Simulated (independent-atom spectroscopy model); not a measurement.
Neutron scattering length density of Cu₂SnS₃

Material: Cu₂SnS₃, density 4.719 g/cm³ (from a cell in the Crystallography Open Database). Computed from tabulated neutron scattering lengths and cross sections; absorption goes as the wavelength, and magnetic scattering is left out.

Wavelength 0.5 Å.

* Scattering length density: 2.51 × 10⁻⁶ Å⁻²
* Critical q: 0.0112 Å⁻¹
* Absorption coefficient: 0.0226 cm⁻¹
* Incoherent coefficient: 0.00950 cm⁻¹
* N × coherent cross section (no crystal structure): 0.190 cm⁻¹
* 1/e length, absorption and incoherent: 312 mm
* X-ray scattering length density at Cu Kα (rₑNΣf₁, Henke): 35.9 × 10⁻⁶ Å⁻²
